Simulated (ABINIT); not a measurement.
Runs of ABINIT 10.8.3 (patched build) on TaSe2. It takes space group P-3m1 (No. 164, trigonal). Conventional cell: a = 3.510 Å, b = 3.510 Å, c = 6.600 Å, α = 90.00°, β = 90.00°, γ = 120.00°. Ta (site symmetry -3m) is surrounded by 6 Se at 2.60 Å. Se (site symmetry 3m) has 3 Ta at 2.60 Å as nearest neighbours. The cell is a database's computed one.

```csv
task,level,cell,cutoff (eV),cell freedom (optcell),cutoff smearing ecutsm (Ha),optimiser (ionmov),force stop (Ha/bohr),fine-grid cutoff,gap on the mesh (eV),pressure (GPa),largest force (eV/Å)
relaxation of cell and atoms,PBEsol,relaxed,517,2,0.5,2,0.0002,1034.03 eV,none,0.0,-
band structure,RPBE,as given,626,-,-,-,-,1224.51 eV,none,(c),0.39
band structure,revPBE,as given,626,-,-,-,-,1224.51 eV,none,2.7,0.36
band structure,LDA,as given,626,-,-,-,-,1224.51 eV,none,-4.9,0.18
band structure,SCAN,as given,626,-,-,-,-,1224.51 eV,none,(a),(b)
```

Alike in all rows: potentials or basis JTH PAW PBE v2.0; no spin polarisation; k mesh 9 × 9 × 4; smearing fermi-dirac 0.05 eV.

Problem. Fill in the values left out.

Solution. (a) -0.9; (b) 0.33; (c) 3.3.

Caveats: the PAW data sets were made with another functional, which shifts forces and pressure a little; spin-orbit coupling is left out, which moves the levels of the heavy elements (some runs); this functional lacks dispersion, which binds the layers, so the pressure and a relaxed spacing across them are unreliable (some runs).

A k mesh can miss the band edges, and the runs leave out spin-orbit coupling on Se, Ta.

A gap of «none» marks a metal or a gap under the smearing width.

Runs at the PBE level aren't shown here.

Wall-clock times with 3 atoms in the input: revPBE band structure, 2.6 min; LDA band structure, 2.7 min; RPBE band structure, 2.7 min; SCAN band structure, 8.5 min; PBEsol cell relaxation, 21 min. They ran on one thread of AMD EPYC 7R43 (Zen 3) or Arm Neoverse V1. Launch command: `abinit run.abi > log 2>&1`. Each time covers all that its run computed. The hosts were shared, so the times are rough.
